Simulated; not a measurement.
**Cd2SeS: strain energy, fitted**

Cd2SeS, P3m1, a = 4.209 Å, c = 6.874 Å. The structure is a Materials Project entry; whether it is the stable form wasn't checked. The program: PBEsol, PAW, 420 eV, Γ-centred 6×6×4 mesh on 4 atoms, Gaussian smearing 0.02 eV; no spin polarisation. Series: biaxial strain in the a-b plane, c and atoms relaxed; x is the strain in per cent. y is the free energy over the unstrained cell, V0 = 26.370 Å³/atom.

| x (%) | y (meV/atom) |
| --- | --- |
| -3.0 | 13.70 |
| -2.0 | 6.09 |
| -1.0 | 1.55 |
| 0.0 | 0.00 |
| 1.0 | 1.37 |
| 2.0 | 5.55 |
| 3.0 | ? |

Q: Fit y = c2 x² + c3 x³ to the other rows, turn c2 into a modulus, and predict the missing energy.

A: Least squares on the rows shown. y = 1.446 x² − 0.02694 x³. In eV per unit strain² c2 is 14.46; M is the biaxial modulus (E = M V0 ε²): 14.46 × 160.2 / (26.370) = 88 GPa. The unstrained cell keeps some stress along the strain, worth a slope of -0.06 meV/atom per %, which the form leaves out. At x = 3.0 the fit asked for gives 12.29 meV/atom. The run gave 12.40 meV/atom, so the fit is 0.11 meV/atom too low, within twice the rms miss on the fitted rows (0.06 meV/atom).

Cost: 7 runs of about 4.1 core-minutes in all, on Arm Neoverse V2 (shared hosts).